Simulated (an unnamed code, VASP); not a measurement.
## CoPtO2: VASP beside the unnamed code

```xyz
4
Lattice="1.4123 0.8154 5.9394 -1.4123 0.8154 5.9394 0.0000 -1.6307 5.9394" Properties=species:S:1:pos:R:3 pbc="T T T"
Pt    0.0000    0.0000    0.0000
Co    0.0000    0.0000    8.9091
O     0.0000    0.0000    2.0000
O     0.0000    0.0000   15.8182
```

The cell is a database's computed one.

Alike in both runs: task single point; functional PBEsol; k mesh 11 × 11 × 11; occupations fermi-dirac, width 0.05 eV; no spin polarisation.

|  | VASP | unnamed code |
| --- | --- | --- |
| version | VASP 6.6.1 | unnamed code |
| potentials or method | VASP PAW PBE potentials, release 64 (Pt, Co, O) | unnamed-code PAW |
| plane-wave cutoff (eV) | 520 | 420 |
| valence electrons in the cell | 31 | 47 |

|  | VASP | unnamed code | unnamed code less VASP |
| --- | --- | --- | --- |
| gap on the k mesh at the Fermi level (eV) | none | none | - |
| pressure (GPa) | -4.6 | -4.7 | -0.10 |
| largest component of the traceless stress (GPa) | 1.18 | 1.71 | +0.536 |
| rms of the force components (eV/Å) | 0.002 | 0.005 | +0.0027 |

Atom by atom the forces differ by 0.003 eV/Å (rms over components). A gap of «none» marks a metal or a gap that the smearing closes. The two sets of potentials don't hold the same shells in valence.

Caveats: an odd number of electrons without spin polarisation forces a metal; a magnetic or distorted state may lie lower; the run has no spin polarisation; semilocal functionals often make such compounds metallic where correlation or magnetic order opens a gap, which also shifts bond lengths; the PAW data sets were made with another functional, which shifts forces and pressure a little (VASP); the pressure holds a Pulay correction of +0.7 GPa for the finite cutoff (unnamed code); the PAW data sets come from PBE, with cores solved anew for the run's functional, which leaves a small shift of forces and pressure (unnamed code). Spin-orbit coupling is left out, which matters for the levels of Pt. Spin polarisation is off, so any magnetic state and its effect on volume and gap are missing.

Run times:

- unnamed code: 3.1 s of wall time on 2 threads of an AMD EPYC 7R43 (Zen 3), started by `dft run input.yaml --threads 2 --pin off --max-ram 5632MiB --backend cpu --events-out ev --progress --plain --runs-dir out`.

Each run was timed once on a host shared with other jobs, which can slow it. A run may also have computed things that aren't shown. The unnamed code was a development build.
